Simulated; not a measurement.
**Relaxation of ZnAg**

These are results of DFT PBE, scalar-relativistic, plane waves, PAW, not measurements. (420 eV cutoff, 14×14×14 k-mesh, Gaussian smearing of 0.10 eV, no spin polarisation)

What was changed: relaxed at 12 GPa.

Other phases may be more stable at this pressure.

Input:

```yaml
crystal:
  lattice:
    - [3.0732796115, 0.0, 0.0]
    - [0.0, 3.0732796115, 0.0]
    - [0.0, 0.0, 3.0732796115]
  atoms:
    - { symbol: Zn, position: [0.5, 0.5, 0.5] }
    - { symbol: Ag, position: [0.0, 0.0, 0.0] }
basis:
  ecutwfc: 420
kpoints:
  mp_grid: { grid: [14, 14, 14] }
hamiltonian:
  xc: pbe
scf:
  occupations: { method: gaussian, width: 0.1 }
output:
  forces: true
  stress: true
  eigenvalues: true
relax:
  adjacent_minimum: "off"
  f_tol: 0.008
  max_steps: 50
  cell: { stress_tol: 0.08, p_target: 12.0 }
```

F is the free energy. Steps run on the plane waves of an earlier cell, but the last one, and at times one on the way, on a freshly chosen basis, so a repeated geometry can differ a little in energy. The relaxation lowers the enthalpy F + PV at the target pressure, so F itself can rise.

Steps:

```json
{"step": "1", "F − F(1) (eV)": "0.0000", "largest force component (eV/Å)": "0.000", "V (Å³/atom)": "14.514", "P (GPa)": "12.90"}
{"step": "2", "F − F(1) (eV)": "-0.0168", "largest force component (eV/Å)": "0.000", "V (Å³/atom)": "14.624", "P (GPa)": "11.73"}
{"step": "3", "F − F(1) (eV)": "-0.0130", "largest force component (eV/Å)": "0.000", "V (Å³/atom)": "14.598", "P (GPa)": "12.00"}
{"step": "4", "F − F(1) (eV)": "-0.0131", "largest force component (eV/Å)": "0.000", "V (Å³/atom)": "14.598", "P (GPa)": "11.99"}
```

Relaxed structure:

```
CELL_PARAMETERS angstrom
3.07921 0.00000 0.00000
0.00000 3.07921 0.00000
0.00000 0.00000 3.07921
ATOMIC_POSITIONS crystal
Zn 0.50000 0.50000 0.50000
Ag 0.00000 0.00000 0.00000
```

The structure is cubic, space group Pm-3m (No. 221). The conventional cell has a = 3.079 Å, b = 3.079 Å, c = 3.079 Å, α = 90.00°, β = 90.00°, γ = 90.00°. Zn (site symmetry m-3m) is surrounded by 8 Ag at 2.67 Å. Ag (site symmetry m-3m) has 8 Zn at 2.67 Å as nearest neighbours.

The run converged. The run took about 18 core-seconds.